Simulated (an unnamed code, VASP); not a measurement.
# Two plane-wave programs on ZrO2

File INCAR:

```
SYSTEM = ZrO2
ALGO = Normal
EDIFF = 1E-7
ENCUT = 520
GGA = PE
ISIF = 2
ISMEAR = -1
LASPH = .True.
LCHARG = .False.
LREAL = .False.
LWAVE = .False.
NBANDS = 19
NELM = 100
PREC = Accurate
SIGMA = 0.05
```

The input KPOINTS:

```
k-points
0
Gamma
  9 9 9
  0 0 0
```

File POSCAR:

```
ZrO2
1.0
    0.0000000000      2.5450727058      2.5450727058
    2.5450727058      0.0000000000      2.5450727058
    2.5450727058      2.5450727058      0.0000000000
Zr O
1 2
Direct
   -0.0118510000     -0.0039070000      0.0185300000
    0.7556170000      0.7553260000      0.7341640000
    0.2543220000      0.2609010000      0.2334010000
```

Contents of input.yaml:

```yaml
crystal:
  lattice:
    - [0.0, 2.5450727058, 2.5450727058]
    - [2.5450727058, 0.0, 2.5450727058]
    - [2.5450727058, 2.5450727058, 0.0]
  atoms:
    - { symbol: Zr, position: [-0.011851, -0.003907, 0.01853] }
    - { symbol: O, position: [0.755617, 0.755326, 0.734164] }
    - { symbol: O, position: [0.254322, 0.260901, 0.233401] }
hamiltonian:
  xc: pbe
  pseudopotentials: { kind: paw }
kpoints:
  mp_grid: { grid: [9, 9, 9] }
scf:
  occupations: { method: fermi_dirac, width: 0.05 }
output:
  forces: true
  stress: true
  eigenvalues: true
```

Change from the starting cell: atoms moved at random, drawn with an rms of 0.05 Å.

Alike in both runs: task single point; functional PBE; k mesh 9 × 9 × 9; occupations fermi-dirac, width 0.05 eV; no spin polarisation.

|  | VASP | unnamed code |
| --- | --- | --- |
| version | VASP 6.6.1 | unnamed code |
| potentials or method | VASP PAW PBE potentials, release 64 (Zr_sv, O) | unnamed-code PAW |
| plane-wave cutoff (eV) | 520 | 420 |
| valence electrons in the cell | 24 | 24 |

VASP gave:

- gap on the k mesh at the Fermi level (eV): 3.48
- least direct gap on the mesh (eV): 3.92
- pressure (GPa): 5.2
- largest component of the traceless stress (GPa): 0.94
- rms of the force components (eV/Å): 0.250

Problem. What did the unnamed code give for the same quantities?

Solution. gap on the k mesh at the Fermi level (eV): 3.48; least direct gap on the mesh (eV): 3.92; pressure (GPa): 4.9; largest component of the traceless stress (GPa): 0.92; rms of the force components (eV/Å): 0.246.

Atom by atom the forces differ by 0.004 eV/Å (rms over components). The functional is the same, so the differences come from potentials, cutoffs and numerics.

Caveats: an odd mesh through Γ misses points on the zone boundary, where band edges often lie (VASP); odd divisions of the mesh miss points on the zone boundary, where band edges often lie, so the gap on the mesh can be too wide (unnamed code); the pressure holds a Pulay correction of +0.7 GPa for the finite cutoff (unnamed code).

Time and hardware:

|  | VASP | unnamed code |
| --- | --- | --- |
| wall time | not given | 19 s |
| run on | 1 core | 1 thread |
| processor | Intel Xeon Platinum 8375C (Ice Lake) | Intel Xeon at 2.3 GHz |
| launch command | `mpirun -np 1 vasp_std > vasp.out` | `dft run input.yaml --threads 1 --pin off --max-ram 3584MiB --backend cpu --events-out ev --progress --plain --runs-dir out` |

Each run was timed once on a host shared with other jobs, which can slow it. A time includes anything else that the run computed. The unnamed code was a development build.
